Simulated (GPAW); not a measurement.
Crystal: ZnO (zincite).

```
Zn O
1.0
     3.24931    0.00000    0.00000
    -1.62465    2.81398    0.00000
     0.00000    0.00000    5.20571
Zn O
2 2
Direct
  0.66667 0.33333 0.00000
  0.33333 0.66667 0.50000
  0.33333 0.66667 0.87901
  0.66667 0.33333 0.37901
```

```yaml
Program: GPAW 26.7.0
Task: relaxation of cell and atoms
Functional: PBEsol
Dispersion: D3(BJ)+ATM
Potentials_or_basis: PAW data sets generated in the run's folder for this functional
Cutoff: 800 eV
Basis: pw
k_mesh: 6 × 6 × 4
Occupations: fermi-dirac, width 0.05 eV
Spin: no spin polarisation
```

At the start: pressure -3.6 GPa; volume 11.90 Å³/atom.

How do energy, volume and symmetry change on relaxing?

Over 5 steps the energy falls by 3.4 meV/atom and the volume is 11.61 Å³/atom (-2.4 %); space group P6_3mc (No. 186, to 0.05 Å).

The path:
```tsv
step	energy change (eV)	largest force (eV/Å)	pressure (GPa)	volume (Å³)
1	0.0000	0.0633	-3.59	47.60
2	-0.0031	0.0484	-3.21	47.46
3	-0.0136	0.0547	-0.13	46.45
4	-0.0135	0.0416	-0.18	46.47
5	-0.0138	0.0050	-0.08	46.44
```

Final structure:
```
Zn O
1.0
     3.21942    0.00000    0.00000
    -1.60971    2.78810    0.00000
     0.00000    0.00000    5.17349
Zn O
2 2
Cartesian
  1.6097 0.9294 -0.0033
  0.0000 1.8587 2.5834
  0.0000 1.8587 4.5509
  1.6097 0.9294 1.9641
```

Caveat: the real-space grid changes only in steps as the cell moves.

The GPAW run behind this (4 atoms in its input) needed 2.6 min of wall time on one thread of Arm Neoverse V2. The host was shared with other jobs, which can slow a run.
